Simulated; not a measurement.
# Hf2Si: convergence and cost

The task here is to estimate one member of a computed series from the others.

Method: DFT PBE, scalar-relativistic, plane waves, PAW for the base; runs at other levels say so in their headings and inputs.

**Starting point**

It takes space group I4/mcm (No. 140, tetragonal). The conventional cell has a = 6.551 Å, b = 6.551 Å, c = 5.166 Å, α = 90.00°, β = 90.00°, γ = 90.00°. Hf (site symmetry m2m) has 4 Si at 2.79 Å and 3 Hf at 2.90 to 3.11 Å as nearest neighbours. Si (site symmetry 422) has 2 Si at 2.58 Å and 8 Hf at 2.79 Å as nearest neighbours.

As a file:

```cif
data_structure
_symmetry_space_group_name_H-M 'I4/mcm'
_symmetry_Int_Tables_number 140
_cell_length_a 6.5507
_cell_length_b 6.5507
_cell_length_c 5.1656
_cell_angle_alpha 90.000
_cell_angle_beta 90.000
_cell_angle_gamma 90.000
_cell_volume 221.67
loop_
_atom_site_label
_atom_site_type_symbol
_atom_site_symmetry_multiplicity
_atom_site_Wyckoff_symbol
_atom_site_fract_x
_atom_site_fract_y
_atom_site_fract_z
_atom_site_occupancy
Hf1 Hf 8 h 0.15649 0.34351 0.00000 1
Si1 Si 4 a 0.00000 0.00000 0.25000 1
```

The structure comes from the Materials Project (structure only); it is used as listed.

Set-up of the first run:

Contents of input.yaml:

```yaml
crystal:
  lattice:
    - [-3.275352224, 3.275352224, 2.582823393]
    - [3.275352224, -3.275352224, 2.582823393]
    - [3.275352224, 3.275352224, -2.582823393]
  atoms:
    - { symbol: Hf, position: [0.84351362, 0.65648638, 0.5] }
    - { symbol: Hf, position: [0.34351362, 0.84351362, 0.18702724] }
    - { symbol: Hf, position: [0.15648638, 0.34351362, 0.5] }
    - { symbol: Hf, position: [0.65648638, 0.15648638, 0.81297276] }
    - { symbol: Si, position: [0.75, 0.75, 0.0] }
    - { symbol: Si, position: [0.25, 0.25, 0.0] }
basis:
  ecutwfc: 420
kpoints:
  mp_grid: { grid: [4, 4, 4] }
hamiltonian:
  xc: pbe
scf:
  occupations: { method: gaussian, width: 0.1 }
output:
  forces: true
  stress: true
  eigenvalues: true
```

Launch:

```sh
$ dft run input.yaml --threads 1 --pin off --max-ram 2560MiB --backend cpu --events-out ev --progress --plain --runs-dir out
```

Steps of the session up to this table: A first look at the start; Base run on a denser mesh; Functional set to LDA; Functional: PBEsol; Functional: r2SCAN.

One of the session's tables, all rows but one given; the rest of the session is left out.

| functional | largest force (eV/Å) |
| --- | --- |
| PBE | 0.056 |
| LDA | ? |
| PBEsol | 0.044 |
| r2SCAN | 0.012 |

Q: Estimate the row for LDA from the others.

The run gave: largest force (eV/Å): 0.031. In the column «largest force (eV/Å)» it lies between r2SCAN (0.012) and PBEsol (0.044).

Wall time of the runs with 6 atoms in the input, where recorded: PBE single point (2 runs), 6.6 to 61 s each; PBEsol single point, 44 s; LDA single point, 46 s; r2SCAN single point, 1.7 min; PBE single point with spin-orbit coupling, 7.4 min. They ran on one thread of Arm Neoverse V2. The times give a sense of scale, and aren't a controlled comparison. The hosts were shared, so the times are rough. The program was a development build.
